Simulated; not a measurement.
Bi2Te2Se in the tetradymite structure was relaxed with 3 functionals in a plane-wave code, cell and atoms free, the symmetry of the start kept (meshes: PBE-D3(BJ) 6×6×6, r2SCAN+rVV10 6×6×6, PBE-D4 6×6×6). Calculated for a static, non-magnetic cell.

The PBE-D4 result:
```
CELL_PARAMETERS angstrom
2.14823 1.24028 9.91175
-2.14823 1.24028 9.91175
0.00000 -2.48056 9.91175
ATOMIC_POSITIONS crystal
Bi 0.39488 0.39488 0.39488
Bi 0.60512 0.60512 0.60512
Te 0.21216 0.21216 0.21216
Te 0.78784 0.78784 0.78784
Se 0.00000 0.00000 0.00000
```

It is trigonal, R-3m (No. 166); a = 4.296 Å, c = 29.735 Å in the conventional setting, 31.69 Å³ an atom. Bi is surrounded by 3 Te at 3.05 Å and 3 Se at 3.08 Å; Te is surrounded by 3 Bi at 3.05 Å; Se is surrounded by 6 Bi at 3.08 Å.

Q: How does the cell change with r2SCAN+rVV10?

A: a = 4.303 Å, c = 30.820 Å; the volume differs by +4.0 % from PBE-D4's. Bi has 3 Te at 3.04 Å and 3 Se at 3.10 Å; Te has 3 Bi at 3.04 Å; Se has 6 Bi at 3.10 Å.

Q: How does the cell change with PBE-D3(BJ)?

A: a = 4.298 Å, c = 29.744 Å; the volume differs by +0.1 % from PBE-D4's. Bi is surrounded by 3 Te at 3.05 Å and 3 Se at 3.08 Å; Te is surrounded by 3 Bi at 3.05 Å; Se is surrounded by 6 Bi at 3.08 Å.

Q: How do the relaxed cells compare with measured ones?

A:
Comparison with experiment:
- Lattice constant a, measured 4.3067 Å: PBE-D3(BJ) 4.298 (-0.2 %), r2SCAN+rVV10 4.303 (-0.1 %), PBE-D4 4.296 (-0.2 %). Source: 4.3067 ± 0.0001 Å (hexagonal setting a; 300 K; powder XRD, Rietveld refinement; powder; room-temperature value; ground Bridgman-Stockbarger crystal with a few percent Te/Se site mixing; “Low carrier concentration crystals of the topological insulator Bi2Te2Se”, 2011, arxiv:1112.1648).
- Lattice constant c, measured 30.0509 Å: PBE-D3(BJ) 29.744 (-1.0 %), r2SCAN+rVV10 30.820 (+2.6 %), PBE-D4 29.735 (-1.1 %). Source: 30.0509 ± 0.0013 Å (hexagonal setting c; 300 K; powder XRD, Rietveld refinement; powder; room-temperature value; ground Bridgman-Stockbarger crystal with a few percent Te/Se site mixing; “Low carrier concentration crystals of the topological insulator Bi2Te2Se”, 2011, arxiv:1112.1648).
The calculated lattice is static; the measured one holds thermal expansion and zero-point motion. Reports marked as nanostructured, strained, doped, implanted or mixed samples, and transport gaps, were set aside.

Spin-orbit coupling is left out; in compounds of Pb, Bi, Tl or Hg it can lower a gap by up to about 1 eV, split its edges or invert the bands.

Wall-clock times with 5 atoms in the input: PBE band structure, 13 s; PBE-D4 relaxation, 15 s; PBE-D3(BJ) relaxation, 38 s; r2SCAN+rVV10 relaxation, 87 s. They ran on 2 threads of AMD EPYC 7R13 (Zen 3). Launch command: `dft run input.yaml --threads 2 --pin off --max-ram 18432MiB --backend cpu --events-out ev --progress --plain --runs-dir out`. The times give a sense of scale, and aren't a controlled comparison. The hosts were shared, so the times are rough. The program was a development build.
